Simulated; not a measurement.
**Which way does MgBr2 + BaF2 ⇌ MgF2 + BaBr2 run?**

Plane-wave DFT with scalar-relativistic PAW potentials, cutoff 420 eV, Γ-centred meshes chosen by cell and gap, Gaussian smearing with energies taken to zero width. Every cell was relaxed (cell and atoms) in a run of its own, within the symmetry of its start. Functional: PBE.

Total energies hold large constants for each element; a whole number of eV per atom of each element is taken off below, which cancels in a balanced reaction.

```csv
compound,lowest structure computed,structures tried,V (Å³/atom),gap on mesh (eV),"E (eV per formula unit, common shift removed)"
MgBr2,P-3m1,6,31.66,4.47,-4.6928
BaF2,Fm-3m,8,20.29,6.75,-10.4095
MgF2,P4_2/mnm,7,11.38,6.84,-9.5552
BaBr2,Pnma,3,35.47,4.42,-6.6392
```

Question: Work out the reaction energy at 0 K.

Answer: ΔE = E(MgF2) + E(BaBr2) − E(MgBr2) − E(BaF2) = -1.092 eV, or -105 kJ per mole of reaction (-182 meV/atom). The right side is lower: Mg takes F and Ba takes Br. Pauling's electronegativities (Ba 0.89, Mg 1.31; Br 2.96, F 3.98) would pair Ba with F, the most ionic bond; the result goes the other way, so matching of sizes, lattice energies or covalent bonding outweigh it. The smaller cation ends with the smaller anion, the pairing that gives the greater sum of ionic lattice energies, which go as 1/(r₊ + r₋). All four are computed as solids; where they are solids at ordinary conditions entropy changes little. A lower structure that wasn't tried would shift the value, and mixed crystals may lie lower than either side.

Spin-orbit coupling is left out, which matters for the bands of heavy elements. An odd mesh misses points on the zone edge, so a gap read on it can be too wide. Each cell of MgBr2 holds layers, and where no dispersion correction was added their binding is poorly described.

Time and hardware: 4 timed runs behind this (PBE cell relaxation; inputs of 3 to 12 atoms) took 1.3 s to 8 min of wall time each, on 1 to 4 threads of various Arm Neoverse and Intel Xeon processors (where recorded). Launch command of the longest: `dft run input.yaml --threads 1 --pin off --max-ram 2560MiB --backend cpu --events-out ev --progress --plain --runs-dir out`. Some hosts were shared with other jobs. The program was a development build.
